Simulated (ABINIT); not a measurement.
TiAu: single point with PBEsol

Crystal: TiAu.

```
CELL_PARAMETERS angstrom
3.25400 0.00000 0.00000
0.00000 3.25400 0.00000
0.00000 0.00000 3.25400
ATOMIC_POSITIONS crystal
Au 0.00425 0.98622 0.00739
Ti 0.50773 0.50290 0.50176
```

The cell isn't the ideal one: atoms moved at random, drawn with an rms of 0.05 Å.

* Program: ABINIT 10.8.3 (patched build)
* Task: single point
* Functional: PBEsol
* Potentials or basis: PseudoDojo NC SR PBEsol v0.4.1 standard
* Cutoff: 1143 eV
* k mesh: 8 × 8 × 8
* Occupations: fermi-dirac, width 0.05 eV
* Spin: no spin polarisation

```yaml
Pressure: -5.0 GPa
Largest_force: 0.135 eV/Å
Band_gap_on_the_k_mesh: none (metal or under the smearing width)
Valence_electrons_inside_the_program's_atomic_spheres: Au 15.55; Ti 9.43
```

Forces on the atoms (eV/Å):
```
Au   0.027  0.125 -0.044
Ti  -0.027 -0.125  0.044
```

Stress tensor (GPa, compression positive):
```
-4.98  0.03 -0.01
 0.03 -5.00 -0.05
-0.01 -0.05 -4.99
```

Levels at points of the mesh, in eV from the Fermi level:
```tsv
k point	band 12	band 13	band 14	band 15	band 16	band 17	band 18	band 19	band 20
(0.00, 0.00, 0.00)	-4.38	-4.37	-4.37	0.24	0.26	1.93	1.93	1.94	6.65
(0.50, 0.00, 0.00)	-4.77	-4.09	-3.92	-2.43	-0.80	0.23	0.24	1.42	2.56
(0.00, 0.50, 0.00)	-4.76	-4.09	-3.93	-2.43	-0.80	0.23	0.23	1.41	2.57
(0.50, 0.50, 0.00)	-5.19	-3.34	-2.10	-0.38	-0.37	0.69	1.91	1.92	2.13
(0.00, 0.00, 0.50)	-4.77	-4.09	-3.93	-2.43	-0.80	0.23	0.24	1.42	2.57
(0.50, 0.00, 0.50)	-5.18	-3.34	-2.11	-0.37	-0.37	0.68	1.91	1.91	2.13
(0.00, 0.50, 0.50)	-5.19	-3.34	-2.10	-0.38	-0.37	0.70	1.91	1.92	2.13
(0.50, 0.50, 0.50)	-3.30	-3.30	-1.94	-1.94	-1.94	2.18	2.19	2.28	7.37
```

Wall time 7.2 min on 1 thread of AMD EPYC 7R43 64-Core Processor (Zen 3) (shared host), peak memory 0.3 GiB.

The run has no spin-orbit coupling, so splittings on Au are missing.
